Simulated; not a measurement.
Runs of the program on GdSi2Rh2. It takes space group I4/mmm (No. 139, tetragonal). The conventional cell has a = 4.054 Å, b = 4.054 Å, c = 10.013 Å, α = 90.00°, β = 90.00°, γ = 90.00°. Around Gd (site symmetry 4/mmm) lie 8 Si at 3.12 Å and 8 Rh at 3.22 Å. Rh (site symmetry -4m2) has 4 Si at 2.39 Å as nearest neighbours. Around Si (site symmetry 4mm) lie 4 Rh at 2.39 Å and 1 Si at 2.47 Å. The cell is a database's computed one.

| task | level | cell | smearing | points for each segment of the path | gap on the mesh (eV) | pressure (GPa) | moment (μB) | relaxed volume (Å³/atom) | largest force (eV/Å) |
| --- | --- | --- | --- | --- | --- | --- | --- | --- | --- |
| band structure | LDA | as given | fermi-dirac 0.05 eV | 14 | none | -6.9 | 7.10 | - | 0.22 |
| relaxation of cell and atoms | PBE | relaxed | fermi-dirac 0.05 eV | - | - | 0.0 | 7.12 | 16.68 | 0.01 |
| relaxation of cell and atoms | BLYP+D4 | relaxed | fermi-dirac 0.05 eV | - | - | 0.0 | 7.09 | 16.29 | - |
| single point | PBE | as given | gaussian 0.015 eV | - | none | (a) | (b) | - | 0.15 |
| relaxation of cell and atoms | BLYP+D3(BJ) | relaxed | fermi-dirac 0.05 eV | - | none | 0.0 | 7.09 | 16.07 | - |

Alike in all rows: potentials or basis built-in PAW; spin collinear, ferromagnetic start; k mesh 9 × 9 × 9; cutoff (eV) 420.

Fill in the values left out.

(a) 2.3; (b) 7.16.

Caveats: spin-orbit coupling is left out, which moves the levels of the heavy elements; without U or exact exchange the f levels are misplaced, which can close gaps and shift moments and volumes; the PAW data sets come from PBE, with cores solved anew for the run's functional, which leaves a small shift of forces and pressure (some runs); the plane-wave basis is chosen anew once the cell has moved, so the energies of steps on either side of that aren't comparable (some runs); pairwise dispersion overbinds metals, which lowers pressure and volume (some runs).

A k mesh can miss the band edges, and the runs leave out spin-orbit coupling on Gd, Rh.

A gap of «none» marks a metal or a gap under the smearing width.

Wall times with 5 atoms in the input: PBE single point, 15 s; LDA band structure, 27 s; PBE cell relaxation, 52 s; BLYP+D4 cell relaxation, 58 s; BLYP+D3(BJ) cell relaxation, 72 s. They ran on 2 threads of Intel Xeon 6975P-C (Granite Rapids) or Intel Xeon Platinum 8488C (Sapphire Rapids). Launch command: `dft run input.yaml --threads 2 --pin off --max-ram 5632MiB --backend cpu --events-out ev --progress --plain --runs-dir out`. This isn't a like-for-like benchmark. The hosts were shared with other jobs. The program was a development build.
